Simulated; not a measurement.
BAs (F-43m), work and stress of cleavage

Method: DFT r2SCAN, scalar-relativistic, plane waves, PAW. Cutoff 500 eV, Γ-centred 8×8×3 k-points, Gaussian smearing of 0.05 eV. No spin polarisation. Energies are free energies at this smearing, counted from the undisturbed cell; pressure is positive in compression.

Zero of the scan (relaxed at this level):

```
B As
1.0
    -2.39192   -2.39192    0.00000
     2.39192   -2.39192    0.00000
     0.00000    0.00000    9.56767
B As
4 4
Direct
  0.50000 0.50000 0.18750
  0.00000 0.00000 0.43750
  0.50000 0.50000 0.68750
  0.00000 0.00000 0.93750
  0.50000 0.00000 0.31250
  0.00000 0.50000 0.56250
  0.50000 0.00000 0.81250
  0.00000 0.50000 0.06250
```

The cut lies on the cell's a–b face, a (0 -1 0) plane (indices in the standard cell, whose axes needn't be the Cartesian ones shown) of area 11.44 Å², between layers 1.20 Å apart. Vector c is lengthened by d along the normal with the atoms' Cartesian places fixed: one unrelaxed cut a cell. The traction is positive where the two halves pull on each other.

| d (Å) | energy (J/m²) | traction (GPa) |
| --- | --- | --- |
| -0.30 | 0.89 | -61.9 |
| 0.00 | 0.00 | 0.0 |
| 0.25 | 0.49 | 36.2 |
| 0.50 | 1.66 | 54.5 |
| 0.75 | 3.03 | 48.7 |
| 1.00 | 4.17 | 41.2 |
| 1.50 | 5.47 | 20.3 |
| 2.00 | 6.14 | 7.8 |
| 3.00 | 6.53 | 1.8 |
| 4.50 | 6.63 | 0.2 |
| 6.00 | 6.64 | 0.0 |

**Question.** What are the work of separation and the cleavage stress, and do they fit the universal binding curve?

**Answer.** The energy levels off near W ≈ 6.64 J/m² (the traction is down to 0.0 GPa), the energy of the two unrelaxed faces, 3.32 J/m² each on average. The largest sampled traction is 54.5 GPa at d = 0.50 Å, and a parabola through it and its two neighbours peaks at σ_max ≈ 55.3 GPa, d ≈ 0.56 Å. The curve E = W[1 − (1 + d/ℓ)exp(−d/ℓ)] peaks in traction at d = ℓ with σ_max = W/(eℓ); with 1 J/m² per Å = 10 GPa this W and σ_max give ℓ = 0.44 Å. A parabola through that curve at the same three d peaks at 0.49 Å, against 0.56 Å here, a fair fit. The cut parts unlike faces (B and As); in an ionic crystal that makes them polar, and the energy then depends on the thickness of the slab. The opened faces are metallic here, and spin polarisation, left out, could lower W. Real crystals break at far lower stress, because cracks concentrate it, and on the plane of lowest W, which needn't be this one.

The cut is rigid; relaxing the faces lowers these energies and usually the stresses.

The gap closes along the scan, which can put kinks into the curve.

Timing: 11 of the runs behind this (r2SCAN single point; inputs of 8 atoms) took 18 to 40 s of wall time each (median 35 s), on 2 threads of Arm Neoverse V2. Launch command: `dft run input.yaml --threads 2 --pin off --max-ram 5120MiB --backend cpu --events-out ev --progress --plain --runs-dir out`. The hosts were shared, and the program was a development build.
